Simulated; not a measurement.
**Bi$_{2}$TeSe$_{2}$ at several levels of theory**

One geometry, relaxed with PBE+D3(BJ), and single points on it; plane waves with PAW potentials, scalar-relativistic unless the row names spin-orbit coupling. No spin polarisation. Meshes are on the primitive cell of 5 atoms. Gaps are the least over mesh and band path; pressure is positive in compression. Smearing is Gaussian, 0.02 eV. Rows that don't name D3 lack it, which shows in their pressure.

```
Bi Te Se
1.0
     2.11586    1.22159    9.66313
    -2.11586    1.22159    9.66313
     0.00000   -2.44319    9.66313
Bi Te Se
2 1 2
Direct
  0.40605 0.40605 0.40605
  0.59395 0.59395 0.59395
  0.00000 0.00000 0.00000
  0.20817 0.20817 0.20817
  0.79183 0.79183 0.79183
```

```
     level cutoff (eV) k mesh gap (eV) pressure (GPa) rough cost with bands (core-min)
PBE+D3(BJ)          420  12×12×12      0.55             0.0                                 6
```

Task: What does LDA give on the same cell?

Result:
```tsv
level	cutoff (eV)	k mesh	gap (eV)	pressure (GPa)	rough cost with bands (core-min)
LDA	420	12×12×12	0.44	-1.8	6
```

Spin-orbit coupling is left out except in a row that names it, which matters for the bands of heavy elements.

Hardware for the timed runs behind this: one thread of Arm Neoverse V1. The hosts were shared, and the program was a development build.
